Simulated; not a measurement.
# K2S: equation of state with PBE

The system is K2S.

```
K S
1.0
     0.00000    3.70694    3.70694
     3.70694    0.00000    3.70694
     3.70694    3.70694    0.00000
K S
2 1
Direct
  0.25000 0.25000 0.25000
  0.75000 0.75000 0.75000
  0.00000 0.00000 0.00000
```

The cell is a database's computed one.

```yaml
Program: an electronic-structure code
Task: equation of state
Functional: PBE
Potentials_or_basis: built-in PAW
Cutoff: 420 eV
Density_cutoff: 1680 eV
k_mesh: 6 × 6 × 6
Occupations: fermi-dirac, width 0.05 eV
Spin: no spin polarisation
```

The equilibrium volume is 34.64 Å³/atom and the bulk modulus is 18.3 GPa. The pressure derivative of the bulk modulus is 4.4.

Energy against volume, from the lowest point:
| volume (Å³/atom) | energy (meV/atom) |
| --- | --- |
| 31.921 | 14.04 |
| 32.601 | 7.61 |
| 33.280 | 3.25 |
| 33.959 | 0.78 |
| 34.638 | 0.00 |
| 35.317 | 0.74 |
| 35.997 | 2.84 |

All runs of the series together: 7.5 s on 2 threads of Intel(R) Xeon(R) Platinum 8375C CPU @ 2.90GHz (Ice Lake) (shared host).
